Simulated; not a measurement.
A plane-wave DFT run (scalar-relativistic PAW potentials unless the input names others): input and command.

```yaml
crystal:
  lattice:
    - [4.0327022715, 0.0, 0.0]
    - [-2.0163511358, 3.4924226131, 0.0]
    - [0.0, 0.0, 5.6593772172]
  atoms:
    - { symbol: Sn, position: [0.3333333333, 0.6666666667, 0.25] }
    - { symbol: Sn, position: [0.6666666667, 0.3333333333, 0.75] }
    - { symbol: Ir, position: [0.0, 0.0, 0.0] }
    - { symbol: Ir, position: [0.0, 0.0, 0.5] }
basis:
  ecutwfc: 420
kpoints:
  mp_grid: { grid: [12, 12, 8] }
hamiltonian:
  xc: pbe
scf:
  occupations: { method: gaussian, width: 0.1 }
  max_iter: 5
output:
  forces: true
  eigenvalues: true
  stress: true
```

```bash
dft run input.yaml --threads 1 --pin off --max-ram 2560MiB --backend cpu --events-out ev --progress --plain --runs-dir out
```

Abridged log:
```
Basis set: ecut = 420 eV, 1543 PW (Γ), exchange–correlation on 54×54×80 points (8 copies of the dense FFT grid, shifted against one another)
Bands: 38, of which v1, the nominal top of the filled ones, is band 31 counted from 1 (30 counted from 0)
Symmetry: 24 space group operations
k-points: 95 of 1152
SCF iter   1: F=—  HF=-35919.852965 eV  |F-HF|=—  |Δ(HF+E_count)|=         —  Δρ=2.71e-3  dr2=2.69e-3  ethr=1.77e-3  ⟨swp⟩=6.3  Hψ=14334  notcnv=0  defer=7
SCF iter   2: F=—  HF=-35919.853524 eV  |F-HF|=—  |Δ(HF+E_count)|=   5.58e-4  Δρ=1.51e-3  dr2=8.55e-4  ethr=4.34e-6  ⟨swp⟩=2.6  Hψ=7121  notcnv=0  defer=13
SCF iter   3: F=—  HF=-35919.853791 eV  |F-HF|=—  |Δ(HF+E_count)|=   2.67e-4  Δρ=1.89e-4  dr2=2.93e-5  ethr=1.38e-6  ⟨swp⟩=4.8  Hψ=18426  notcnv=0
SCF iter   4: F=—  HF=-35919.853772 eV  |F-HF|=—  |Δ(HF+E_count)|=   1.83e-5  Δρ=6.47e-5  dr2=4.18e-6  ethr=4.73e-8  ⟨swp⟩=2.2  Hψ=10332  notcnv=0
SCF iter   5: F=—  HF=-35919.853772 eV  |F-HF|=—  |Δ(HF+E_count)|=   1.45e-7  Δρ=1.86e-5  dr2=3.19e-7  ethr=6.74e-9  ⟨swp⟩=2.0  Hψ=10238  notcnv=0
```

**Question.** Find the fault.

**Answer.** The fault is too few SCF iterations (scf.max_iter: not typed → 5, the first being the value of the sound run). Setting it back cures it. The log, from which this was withheld above, says: «Error: did not converge after 5 iterations: dr2 = 3.19e-7 (threshold 1.00e-7), under the density mixer `msr1`, which `scf.mixing.algorithm: auto` chose by the deck's other keys (type `scf.mixing.algorithm: msr1` to keep it); raise `scf.max_iter`, which need not help a stalled SCF, or adjust the mixing (`scf.mixing`) or, under a smearing, its width (`scf.occupations.width` …» The run stopped without converging. A reference run on usual settings, whose relaxation ended at this geometry, converged, and the end of its own relaxation has pressure -0.02 GPa, largest force 0.000 eV/Å, no gap on the mesh.

The run took 9.4 s on 1 thread of Intel(R) Xeon(R) Platinum 8488C (Sapphire Rapids) (shared host), peak memory 0.48 GiB.